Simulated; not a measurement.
**CsH on a mismatched substrate**

Theory: DFT PBE, scalar-relativistic, plane waves, PAW. Run with 420 eV cutoff, 6×6×4 k-mesh, Gaussian smearing of 0.02 eV, no spin polarisation.

The relaxed crystal:

```
Cs H
1.0
     3.21650    3.21650    0.00000
    -3.21650    3.21650    0.00000
     0.00000    0.00000    6.43301
Cs H
2 2
Direct
  0.00000 0.00000 0.00000
  0.50000 0.50000 0.50000
  0.50000 0.50000 0.00000
  0.00000 0.00000 0.50000
```

The a-b plane is strained alike in both directions, as on a substrate, while c and the atoms relax within the symmetry that the strain leaves. Stress is positive in compression; energies are free energies at the smearing used, per atom.

```
strain (%) c (Å)  σ in plane (GPa)  ΔE (meV/atom)
      -6.0  6.5489              2.03          21.76
      -4.0  6.5136              1.19           9.01
      -2.0  6.4759              0.53           2.12
      +0.0  6.4330              0.01           0.00
      +2.0  6.3961             -0.40           1.72
      +4.0  6.3550             -0.71           6.53
      +6.0  6.3137             -0.95          13.76
```

**Question.** Get the biaxial modulus twice, from the stresses and from the energies of the innermost pair.

**Answer.** From stress: M = −Δσ/Δε = (0.53 − (-0.40)) / 0.040 = 23 GPa. Two in-plane directions each store σε/2, so the energy density is Mε²: M = (mean ΔE)/(V ε²) = 1.92 meV / (33.278 Å³ × 0.020²) × 0.16022 GPa Å³/meV = 23 GPa. The two agree.

**Question.** How well does Mε², with M from the stresses, predict the outermost points?

**Answer.** 17.4 meV predicted against 21.8 computed at -6.0 %; 17.4 meV predicted against 13.8 computed at +6.0 %. Compression costs more than stretching, the usual sign of bonds that stiffen as they shorten.

**Question.** How does c respond, and up to what thickness can a film with 1 % or 2 % misfit stay coherent on a thick substrate?

**Answer.** c answers with ε_c = −0.31 ε. In an isotropic solid that ratio is 2ν/(1 − ν), so ν = r/(2 + r) = 0.13. A film of thickness h stores Mε²h per area, 2.3 mJ/m² per nm at 1 %. The Matthews–Blakeslee balance for pure edge misfit dislocations, h = b/(8πf(1 + ν)) × (ln(h/b) + 1), with b taken as the in-plane vector a = 4.55 Å, solved by iteration, gives 5.6 nm at f = 1 % and 2.0 nm at 2 %. This is an isotropic estimate in which the moduli cancel; the real Burgers vector, glide system, anisotropy and slow kinetics can shift it by a factor of a few, mostly upward.

Time and hardware: 14 of the runs behind this (inputs of 4 atoms) took 3.4 to 18 s of wall time each (median 9.2 s), on one thread (processor not recorded). Of these: PBE single point, 3.4 s; PBE cell relaxation (6 runs), 13 to 18 s each. This isn't a like-for-like benchmark. The program was a development build.
